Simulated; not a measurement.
**Calculated ¹⁷O NMR of the central transition for Ba3CdSi2O8**

Cell: a computed structure from the Materials Project (it need not be an observed phase).

```cif
data_Ba3CdSi2O8
_symmetry_space_group_name_H-M 'P-3m1'
_symmetry_Int_Tables_number 164
_cell_length_a 5.8130
_cell_length_b 5.8130
_cell_length_c 7.4656
_cell_angle_alpha 90.000
_cell_angle_beta 90.000
_cell_angle_gamma 120.000
loop_
_atom_site_label
_atom_site_type_symbol
_atom_site_symmetry_multiplicity
_atom_site_Wyckoff_symbol
_atom_site_fract_x
_atom_site_fract_y
_atom_site_fract_z
Ba1 Ba 2 d 0.3333 0.6667 0.6729
Ba3 Ba 1 a 0.0000 0.0000 0.0000
Cd Cd 1 b 0.0000 0.0000 0.5000
Si Si 2 d 0.3333 0.6667 0.2235
O7 O 2 d 0.3333 0.6667 0.0071
O9 O 6 i 0.1796 0.8204 0.3057
```

One atom of each set is listed.

All values are calculated (DFT, PBE, plane waves and PAW, scalar-relativistic, 420 eV cutoff, Γ-centred 5×5×3 k-points, Fermi–Dirac smearing 0.02 eV), not measured.

¹⁷O has I = 5/2 and Q = -25.58 mb (Pyykkö 2018); at 7.05 T its Larmor frequency is ν₀ = 40.7 MHz. Only the quadrupole interaction is simulated: positions count from each site's isotropic chemical shift, and J coupling is left out, as are shift anisotropy and dipolar coupling, which fast spinning averages.

**Question.** Simulate the second-order pattern (fast magic-angle spinning, Gaussian broadening 0.05 kHz) of site O7 (1 Si at 1.62 Å; also 1 Ba at 2.49 Å).

**Answer.** The calculation gives C_Q = -2.38 MHz and η = 0.00, so ν_Q = 0.356 MHz and the centre of gravity lies at -20.4 ppm (-0.832 kHz).

```
offset (kHz)  height
      -2.168       0
      -2.117       0
      -2.066       3
      -2.015       4
      -1.965       4
      -1.914       4
      -1.863       5
      -1.812       5
      -1.761       5
      -1.710       5
      -1.659       5
      -1.608       5
      -1.557       5
      -1.506       5
      -1.455       6
      -1.404       6
      -1.353      10
      -1.302      67
      -1.252      70
      -1.201      48
      -1.150      40
      -1.099      36
      -1.048      35
      -0.997      33
      -0.946      32
      -0.895      32
      -0.844      31
      -0.793      31
      -0.742      32
      -0.691      33
      -0.640      34
      -0.589      36
      -0.539      39
      -0.488      43
      -0.437      49
      -0.386      62
      -0.335     100
      -0.284      66
      -0.233       2
      -0.182       0
```

An axis of threefold or higher order runs through O7, so V_zz lies along it and η is zero.

The run took 35 s of wall time (35 s of CPU time) and 0.63 GiB at its peak, on 1 thread of Arm Neoverse N1 (aarch64; 8 cores open to the job, memory cap 2.5 GiB, no GPU), a shared host with a load of 0.5 a core.
